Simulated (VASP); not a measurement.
NiH2O2:

```
Ni O H
1.0
     3.12680    0.00000    0.00000
    -1.56340    2.70789    0.00000
     0.00000    0.00000    4.60600
Ni O H
1 2 2
Direct
  0.00000 0.00000 0.00000
  0.66667 0.33333 0.78470
  0.33333 0.66667 0.21530
  0.66667 0.33333 0.54630
  0.33333 0.66667 0.45370
```

Base run:

* Program: VASP 6.6.1
* Functional: PBEsol
* Potentials or basis: VASP PAW PBE potentials, release 64 (Ni, O, H)
* Cutoff: 520 eV
* k mesh: 10 × 10 × 6
* Occupations: fermi-dirac, width 0.05 eV
* Spin: collinear spin, ferromagnetic start
* Starting moments: [1.0, 0.0, 0.0, 0.0, 0.0] μB

Its results: band gap on the k mesh 0.71 eV, indirect (least direct gap 1.11 eV); pressure -13.0 GPa; net moment 2.00 μB per cell; site moments Ni +1.57; O +0.17; H +0.00 μB; largest force 3.324 eV/Å.

Problem. The run is repeated on the same cell with these changes: functional from PBEsol to PBE. What comes out?

Solution. Band gap on the k mesh 0.91 eV, indirect (least direct gap 1.31 eV); pressure -7.2 GPa; net moment 2.00 μB per cell; site moments Ni +1.59; O +0.17; H +0.00 μB; largest force 3.787 eV/Å.

PBE binds less tightly than PBEsol, so the same cell stands under more pressure.

Caveats: a cell with one magnetic atom can't hold antiferromagnetic order, which such compounds often take; the PAW data sets were made with another functional, which shifts forces and pressure a little (some runs); forces of over 1 eV/Å show positions far from the minimum, so gaps and moduli don't describe the material at rest (some runs).

A k mesh can miss the band edges.

Wall-clock times with 5 atoms in the input: PBEsol single point, 47 s on 2 MPI ranks of AMD EPYC 9R45 (Zen 5); PBE single point, 70 s on one MPI rank of Intel Xeon Platinum 8559C (Emerald Rapids). Launch command of the longer: `mpirun -np 1 vasp_std > vasp.out`. Each time covers all that its run computed. The hosts were shared with other jobs, which can slow a run.
